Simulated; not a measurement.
## Strain and the gap of Rb2O2 (Immm)

Rb2O2 (Immm) from a database of computed structures, relaxed with r2SCAN in a PAW code. Space group Immm (No. 71), orthorhombic; a = 4.180 Å, b = 5.988 Å, c = 7.064 Å in the conventional setting, 22.10 Å³ an atom. Rb has 6 O at 2.81–2.88 Å; O has 1 O at 1.51 Å and 6 Rb at 2.81–2.88 Å.

The axes x, y and z are those of this cell:
```xyz
4
Lattice="-2.0900 2.9940 3.5319 2.0900 -2.9940 3.5319 2.0900 2.9940 -3.5319" Properties=species:S:1:pos:R:3 pbc="T T T"
Rb    0.0000    0.0000    1.8099
Rb    0.0000    0.0000    5.2540
O     0.0000    3.7468    0.0000
O     0.0000    2.2411    0.0000
```

Unstrained: The PBE gap is indirect, 1.865 eV (Γ to Γ–Y₀ (0.30 of the way from Γ)), below the direct gap of 1.954 eV at Γ–Y₀ (0.20 of the way from Γ). The r2SCAN gap is indirect, 2.255 eV (Γ to Γ–Y₀ (0.30 of the way from Γ)), below the direct gap of 2.345 eV at Γ–Y₀ (0.20 of the way from Γ). HSE06 gives an indirect gap of 3.394 eV, from Γ to Γ–Y₀ (0.30 of the way from Γ); the least direct gap is 3.469 eV at Γ–Y₀ (0.20 of the way from Γ). Meshes: PBE 8×8×8, r2SCAN 8×8×8, HSE06 6×6×6. Strains are changes of length per length, and xy shears are angles. After each strain the atoms were relaxed again with r2SCAN within the symmetry that the strain leaves, so tilts or polar shifts that break it weren't tested; points keep the names that they have in the unstrained zone. Calculated for a static, non-magnetic cell.

Changes of the least gap in eV (an overlap counts as a negative gap):
```json
{"strain": "isotropic +1.55 % on every length", "volume change (%)": "+4.7", "space group": "Immm", "PBE": "-0.104", "r2SCAN": "-0.106", "HSE06": "-0.126", "energy rise, r2SCAN (meV/atom)": "4.2"}
{"strain": "isotropic +5.64 % on every length", "volume change (%)": "+17.9", "space group": "Immm", "PBE": "-0.383", "r2SCAN": "-0.391", "HSE06": "-0.468", "energy rise, r2SCAN (meV/atom)": "45.6"}
{"strain": "xy shear, engineering strain (angle) +2.12 %", "volume change (%)": "0.0", "space group": "C2/m", "PBE": "+0.002", "r2SCAN": "+0.003", "HSE06": "+0.003", "energy rise, r2SCAN (meV/atom)": "0.3"}
{"strain": "uniaxial -3.33 % along y", "volume change (%)": "-3.3", "space group": "Immm", "PBE": "+0.083", "r2SCAN": "+0.075", "HSE06": "+0.099", "energy rise, r2SCAN (meV/atom)": "4.5"}
```

Isotropic +1.55 % on every length. HSE06: the gap goes from 3.394 to 3.268 eV (-0.126 eV); the edges go from Γ → Γ–Y₀ (0.30) to Γ → Γ–Y₀ (0.29). Stress change with r2SCAN, compression positive: xx -1.13, yy -1.27, zz -1.23 GPa.

Isotropic +5.64 % on every length. HSE06: the gap goes from 3.394 to 2.926 eV (-0.468 eV); the edges go from Γ → Γ–Y₀ (0.30) to Γ → Γ–Y₀ (0.20). Stress change with r2SCAN, compression positive: xx -3.29, yy -2.95, zz -2.93 GPa.

Xy shear, engineering strain (angle) +2.12 %. HSE06: the gap goes from 3.394 to 3.397 eV (+0.003 eV). Stress change with r2SCAN, compression positive: xx 0.00, yy 0.00, zz +0.01, xy -0.22 GPa.

Uniaxial -3.33 % along y, other directions held. HSE06: the gap goes from 3.394 to 3.493 eV (+0.099 eV). Stress change with r2SCAN, compression positive: xx +0.81, yy +1.97, zz +0.91 GPa.

Where an edge lies off the special points, it is a point of the mesh or the k point where a search put PBE's edge or least direct gap, reused for the other functionals, whose own edges may lie a little apart.

Wall-clock times with 4 atoms in the input: PBE single point (5 runs), 2.7 to 4.3 s each; r2SCAN single point (5 runs), 7.1 to 12 s each; HSE06 single point (5 runs), 1.7 to 2.3 min each. They ran on 4 threads of Arm Neoverse V1. Launch command: `dft run input.yaml --threads 4 --pin off --max-ram 4608MiB --backend cpu --events-out ev --progress --plain --runs-dir out`. Each time covers all that its run computed. The hosts were shared, so the times are rough. The program was a development build.
